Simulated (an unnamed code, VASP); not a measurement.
**Two plane-wave programs on CsH**

```
CELL_PARAMETERS angstrom
3.70137 0.00000 0.00000
0.00000 3.70137 0.00000
0.00000 0.00000 3.70137
ATOMIC_POSITIONS crystal
Cs 0.00000 0.00000 0.00000
H 0.50000 0.50000 0.50000
```

Alike in both runs: task single point; functional PBE; k mesh 8 × 8 × 8; occupations gaussian, width 0.02 eV; no spin polarisation.

```csv
,VASP,unnamed code
version,VASP 6.6.1,unnamed code
potentials or method,"VASP PAW PBE potentials, release 64 (Cs_sv, H)","scalar-relativistic, plane waves, PAW"
plane-wave cutoff (eV),520,420
valence electrons in the cell,10,10
```

|  | VASP | unnamed code | unnamed code less VASP |
| --- | --- | --- | --- |
| gap on the k mesh at the Fermi level (eV) | 2.67 | 2.72 | +0.047 |
| least direct gap on the mesh (eV) | 2.67 | 2.72 | +0.047 |
| pressure (GPa) | 2.0 | 1.9 | -0.08 |

Caveats: spin-orbit coupling is left out, which moves the levels of the heavy elements. A k mesh can miss the band edges.

How long it took:

|  | VASP | unnamed code |
| --- | --- | --- |
| wall time | not given | 1.8 s |
| run on | 1 core | 1 thread |
| processor | Intel Xeon 6975P-C (Granite Rapids) | not recorded |
| launch command | `mpirun -np 1 vasp_std > vasp.out` | `dft run input.yaml --threads 1 --pin off --max-ram 1331MiB --backend cpu --events-out ev --progress --plain --runs-dir out` |

Each time is that of a single run on a shared host, so it is rough. A time includes anything else that the run computed. The unnamed code was a development build.
